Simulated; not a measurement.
The cell is RhCl3 (C2/m) from a database structure; cell and atoms were relaxed with r2SCAN+rVV10. It is monoclinic, C2/m (No. 12); a = 5.962 Å, b = 10.329 Å, c = 5.976 Å, β = 108.3° in the conventional setting, 21.84 Å³ an atom. Rh is surrounded by 6 Cl at 2.34–2.35 Å; Cl is surrounded by 2 Rh at 2.34 Å; Cl is surrounded by 2 Rh at 2.35 Å.

```cif
data_structure
_symmetry_space_group_name_H-M 'P 1'
_symmetry_Int_Tables_number 1
_cell_length_a 5.9633
_cell_length_b 5.9633
_cell_length_c 5.9763
_cell_angle_alpha 99.035
_cell_angle_beta 99.035
_cell_angle_gamma 120.015
_cell_volume 174.70
loop_
_atom_site_label
_atom_site_type_symbol
_atom_site_fract_x
_atom_site_fract_y
_atom_site_fract_z
_atom_site_occupancy
Rh1 Rh 0.16659 0.83341 0.00000 1
Rh2 Rh 0.83341 0.16659 0.00000 1
Cl1 Cl 0.92146 0.57248 0.23100 1
Cl2 Cl 0.42752 0.07854 0.76900 1
Cl3 Cl 0.77662 0.77662 0.76714 1
Cl4 Cl 0.22338 0.22338 0.23286 1
Cl5 Cl 0.57248 0.92146 0.23100 1
Cl6 Cl 0.07854 0.42752 0.76900 1
```

3 runs of a PAW code on this cell differ in the functional (and in the settings that go with it). Levels are in eV from each run's valence top; v1 is the last filled band, c1 the first empty one.

Run A, mean stress +0.3 GPa (compression positive):

| point | v4 | v3 | v2 | v1 | c1 | c2 |
| --- | --- | --- | --- | --- | --- | --- |
| Γ | -0.88 | -0.79 | -0.50 | -0.42 | 4.00 | 4.19 |
| Y | -0.67 | -0.55 | -0.53 | 0.00 | 3.89 | 4.36 |
| M | -0.66 | -0.58 | -0.30 | -0.17 | 3.86 | 4.09 |
| A | -0.76 | -0.53 | -0.52 | -0.46 | 4.05 | 4.22 |

Run B, mean stress +1.0 GPa (compression positive):

| point | v4 | v3 | v2 | v1 | c1 | c2 |
| --- | --- | --- | --- | --- | --- | --- |
| Γ | -0.73 | -0.69 | -0.37 | -0.30 | 1.92 | 2.09 |
| Y | -0.53 | -0.48 | -0.39 | 0.00 | 1.87 | 2.27 |
| M | -0.62 | -0.44 | -0.27 | -0.11 | 1.82 | 2.03 |
| A | -0.71 | -0.40 | -0.40 | -0.33 | 1.97 | 2.11 |

Run C, mean stress +0.3 GPa (compression positive):

| point | v4 | v3 | v2 | v1 | c1 | c2 |
| --- | --- | --- | --- | --- | --- | --- |
| Γ | -0.86 | -0.79 | -0.49 | -0.41 | 3.22 | 3.42 |
| Y | -0.65 | -0.54 | -0.53 | 0.00 | 3.13 | 3.59 |
| M | -0.65 | -0.57 | -0.30 | -0.17 | 3.10 | 3.32 |
| A | -0.75 | -0.52 | -0.51 | -0.45 | 3.27 | 3.44 |

Question: Match the runs to r2SCAN, HSE06, PBE0.

Answer: A is PBE0, B is r2SCAN, C is HSE06. In order of the gap: r2SCAN 1.80, HSE06 3.08, PBE0 3.84 eV.

No spin polarisation and no zero-point or thermal motion.

Spin-orbit coupling is left out.

The stress of a hybrid is loosely converged in these runs.

The meshes of the hybrids are coarse, so their gaps aren't converged to the digits shown.

Run times: 6 timed runs behind this (inputs of 8 atoms) took 11 s to 4.1 min of wall time each (median 60 s), on 4 threads of Intel Xeon Platinum 8375C (Ice Lake). Among them: PBE band structure, 11 s; r2SCAN single point, 16 s; r2SCAN+rVV10 relaxation, 76 s; PBE0 single point, 4 min; HSE06 single point, 4.1 min. Launch command: `dft run input.yaml --threads 4 --pin off --max-ram 5529MiB --backend cpu --events-out ev --progress --plain --runs-dir out`. The times give a sense of scale, and aren't a controlled comparison. The hosts were shared with other jobs. The program was a development build.
